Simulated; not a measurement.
Fe: changes ranked by their effect on the pressure

```yaml
crystal:
  lattice:
    - [2.43416, 0.00000, 0.00000]
    - [-1.21708, 2.10804, 0.00000]
    - [0.00000, 0.00000, 3.84193]
  atoms:
    - { symbol: Fe, position: [0.33333, 0.66667, 0.25000] }
    - { symbol: Fe, position: [0.66667, 0.33333, 0.75000] }
```

Atom numbers follow the list: Fe1, Fe2.

The cell is the one relaxed in the Materials Project (mp-136), not relaxed further here; entries there can be hypothetical.

Spin polarisation is left out, and whether a magnetic state lies lower isn't shown here.

All numbers below come from an electronic-structure code, DFT, PBE, all-electron LAPW, scalar-relativistic.

Sampling and basis: a Γ-centred 17×17×10 k mesh, Fermi–Dirac smearing of 0.08 eV, basis error target 0.25 meV/atom, no spin polarisation.

In this reference run the pressure is 10.8 GPa (positive in compression). Each change below is made alone, on the same k mesh, with fractional coordinates held unless an atom is moved; x, y and z are the Cartesian axes.

Question: Order the changes by the shift of the pressure, most negative first.
A. volume scaled by 1.02
B. functional lda
C. equal xy, yz and zx engineering shear strains of +2 %
D. volume scaled by 1.01
E. functional pbesol
F. equal xy, yz and zx engineering shear strains of -3 %

Answer: B (-21.1 GPa), E (-12.1 GPa), A (-6.4 GPa), D (-3.3 GPa), C (+0.3 GPa), F (+0.8 GPa).

Time and hardware: 7 timed runs behind this (inputs of 2 atoms) took 25 s to 7 min of wall time each (median 58 s), on one thread of Arm Neoverse V1 or Intel Xeon Platinum 8375C (Ice Lake), where recorded. Launch command of the longest: `dft run input.yaml --threads 1 --pin off --max-ram 3072MiB --backend cpu --events-out ev --progress --plain --runs-dir out`. Some hosts were shared, so the times are rough. The program was a development build.
